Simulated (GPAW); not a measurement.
Crystal: Fe.

```
Fe
1.0
     0.00000    1.94174    1.96511
     1.49844    0.00000    1.96511
     1.49844    1.94174    0.00000
Fe
1
Direct
  0.00000 0.00000 0.00000
```

Base run:

```yaml
Program: GPAW 26.7.0
Functional: PBEsol
Potentials_or_basis: PAW data sets generated in the run's folder for this functional
Cutoff: 600 eV
Basis: pw
k_mesh: 11 × 11 × 11
Occupations: fermi-dirac, width 0.05 eV
Spin: collinear spin, ferromagnetic start
Starting_moments: "[3.0] μB"
Hubbard_terms: Fe d U = 8 eV
```

Its results: pressure 42.7 GPa; net moment 3.22 μB per cell; site moments Fe +3.44 μB.

The run is repeated on the same cell with these changes: hubbard terms from Fe d U = 8 eV to none. What comes out?

Pressure -7.2 GPa; net moment 2.22 μB per cell; site moments Fe +2.23 μB.

Caveats: the pressure on the cell as given is tens of GPa (some runs); the U is typed as a test and isn't derived for this compound (some runs).

Wall times: PBEsol band structure, 45 s; PBEsol+U band structure, 90 s. They ran on one thread of Arm Neoverse V2. This isn't a like-for-like benchmark. The hosts were shared with other jobs, which can slow a run.
